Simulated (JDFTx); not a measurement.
Crystal: CdSe.

```
Cd Se
1.0
     0.00000    3.07027    3.07027
     3.07027    0.00000    3.07027
     3.07027    3.07027    0.00000
Cd Se
1 1
Direct
  0.00000 0.00000 0.00000
  0.25000 0.25000 0.25000
```

Measurements of this composition are mostly on another form, of space group No. 186.

Base run:

| Item | Value |
| --- | --- |
| Program | JDFTx 1.7.0 (patched build) |
| Functional | PBE |
| Potentials or basis | PseudoDojo-SR-PBE-0.5-standard |
| Cutoff | 1388 eV |
| Density cutoff | 11102 eV |
| k mesh | 8 × 8 × 8 |
| Occupations | fermi-dirac, width 0.05 eV |
| Spin | no spin polarisation |

Its results: band gap on the k mesh 0.55 eV, direct.

Q: The run is repeated on the same cell with these changes: functional from PBE to LDA; potentials or basis from PseudoDojo-SR-PBE-0.5-standard to PseudoDojo-SR-LDA-0.4.1-standard. What comes out?

A: Band gap on the k mesh 0.27 eV, direct.

Wall time of the runs with 2 atoms in the input: PBE single point, 4.5 min; LDA single point, 4.6 min. They ran on one thread of Arm Neoverse V1. Launch command: `jdftx -c 1 -i CdSe.in -o CdSe.out`. This isn't a like-for-like benchmark. The hosts were shared with other jobs, which can slow a run.
